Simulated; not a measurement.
Calculated with an electronic-structure code: LaIO, single run

The input file (plane waves):

```yaml
crystal:
  lattice:
    - [4.18576205, 0.0, 0.0]
    - [0.0, 4.18576205, 0.0]
    - [0.0, 0.0, 9.21796923]
  atoms:
    - { symbol: La, position: [0.0, 0.5, 0.135] }
    - { symbol: La, position: [0.5, 0.0, 0.865] }
    - { symbol: O, position: [0.0, 0.0, 0.0] }
    - { symbol: O, position: [0.5, 0.5, 0.0] }
    - { symbol: I, position: [0.0, 0.5, 0.66] }
    - { symbol: I, position: [0.5, 0.0, 0.34] }
  symmetry: { tolerance: 0.0003 }
kpoints:
  mp_grid: { grid: [4, 4, 2], shift: [0, 0, 0] }
magnetization:
  spin_polarized: false
scf:
  occupations: { method: fermi_dirac }
  algorithm: direct_min
hamiltonian:
  pseudopotentials: { kind: paw }
  xc: r2scan
basis:
  ecutwfc: 500
output:
  forces: true
  stress: true
  eigenvalues: true
  write_density: true
  write_potential: true
  elf: true
  volumetric_format: npy
```

Launch command:

```bash
dft run input.yaml --threads 1 --pin off --max-ram 2560MiB --backend cpu --events-out ev --progress --plain --runs-dir out
```

Origin of the cell: a database entry, scaled a little.

The smearing width isn't typed, so it takes its default of 0.1 eV.

Output (shortened):

```
SCF iter   1: F=—  HF=-28735.617186 eV  Δρ=8.91e-3  dr2=1.91e-1  dr2_τ=1.34e-1
SCF iter   2: F=—  HF=-28735.865263 eV  Δρ=1.95e-2  dr2=6.63e-1  dr2_τ=4.81e-2  defer=6
SCF iter   3: F=—  HF=-28735.717064 eV  Δρ=1.35e-3  dr2=2.01e-2  dr2_τ=7.39e-5  defer=12
SCF iter   4: F=—  HF=-28735.712151 eV  Δρ=9.13e-4  dr2=1.25e-3  dr2_τ=1.06e-4  defer=1
SCF iter   5: F=—  HF=-28735.711889 eV  Δρ=9.26e-5  dr2=5.42e-5  dr2_τ=3.60e-7
SCF iter   6: F=—  HF=-28735.711876 eV  Δρ=5.47e-5  dr2=3.90e-6  dr2_τ=2.78e-7
SCF iter   7: F=—  HF=-28735.711876 eV  Δρ=9.16e-6  dr2=2.56e-7  dr2_τ=3.70e-9
SCF iter   8: F=-28735.711875 eV  HF=-28735.711875 eV  Δρ=2.43e-6  dr2=1.00e-8  dr2_τ=5.87e-10
the search or the solves at the SCF's close may have found levels that the self-consistency loop had missed (the run counts none). By its estimate they hold under 1e-12 electrons; where the r […]
SCF 1 converged in 8 iterations: F = -28735.711875 eV  dr2 = 1.00e-8
SCF converged after 8 iterations
Stability not checked: this state was not tested for a lower state beside it, because a direct minimisation reached the state, and no test of it is asked (direct_minimisation; see scf.lower_state_search)
Free energy (F): -28735.711875 eV
Harris-Foulkes:  -28735.711875 eV  (|F-HF|=8.86e-9)
Internal energy: -28735.711875 eV  (E = F + TS)
E sigma→0 (E₀):  -28735.711875 eV
Entropy (-TS):   -0.000000 eV (-0.000 meV/atom)
Fermi energy:    9.019780 eV
--- Per-component energies (eV) ---
  E_band       = -858.384323
  E_kinetic    = 1110.860878
  E_local      = -5433.748932  (includes V_loc(G=0)·N_el)
  E_nonlocal   = 103.290113
  E_hartree    = 2592.837608
  E_xc         = -654.596417
  E_vxc        = -813.336250  (∫ρ·V_xc dr)
  E_paw        = -20874.163980  (= ΣΔE_a)
  E_vpaw       = -1057.278853  (= ΣTr[D̂ρ^β])
  E_aug_tail   = 0.001956  (compensation charges beyond the density's cutoff)
  E_vtau       = 46.149536  (kinetic-family band-sum trace: ∫τ·v_τ [+ j·A + Jᵃ·Aᵃ] dr)
  E_ewald      = -5580.412350
  E_core_change = 0.219249  (= ΣΔE_core)
  E_smearing   = -0.000000  (= −TS)
  Σ components = -28735.711875   (vs F -28735.711875, Δ=0.00e0)
--- Forces (eV/Å), atoms counted from 1 ---
  atom   1  La     0.000000     0.000000    -0.940601
  atom   2  La     0.000000     0.000000     0.940601
  atom   3  O      0.000000     0.000000     0.000000
  atom   4  O      0.000000     0.000000     0.000000
  atom   5  I      0.000000     0.000000     0.187158
  atom   6  I      0.000000     0.000000    -0.187158
  max |Σ_I F_I| component: 8.33e-17 eV/Å
--- Stress (GPa, compression-positive) ---
       -2.096284       0.000000       0.000000
        0.000000      -2.096284       0.000000
        0.000000       0.000000      -2.325035
  P = ⅓ Tr σ = -2.1725 GPa (-21.725 kbar)
```

Caveats: no spin-orbit coupling, though heavy elements are present.

Time: 31 s on 1 thread of AMD EPYC 9R14 (Zen 4), on a shared host, peak memory 0.83 GiB, from the program's own first density.
